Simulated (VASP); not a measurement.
The system is InTe.

```
CELL_PARAMETERS angstrom
0.00000 3.08000 3.08000
3.08000 0.00000 3.08000
3.08000 3.08000 0.00000
ATOMIC_POSITIONS crystal
Te 0.50000 0.50000 0.50000
In 0.00000 0.00000 0.00000
```

Base run:

```yaml
Program: VASP 6.6.1
Functional: rSCAN
Potentials_or_basis: VASP PAW PBE potentials, release 64 (Te, In_d)
Cutoff: 520 eV
k_mesh: 8 × 8 × 8
Occupations: fermi-dirac, width 0.05 eV
Spin: no spin polarisation
```

Its results: pressure 2.0 GPa.

Q: The run is repeated on the same cell with these changes: functional from rSCAN to SCAN. What comes out?

A: Pressure 1.2 GPa.

Caveats: the PAW data sets were made with another functional, which shifts forces and pressure a little.

Time and hardware: of two timed runs behind this, the shorter needed 3.4 min of wall time and the longer 3.5 min, on one MPI rank of Intel Xeon Platinum 8488C (Sapphire Rapids). Shared hosts.
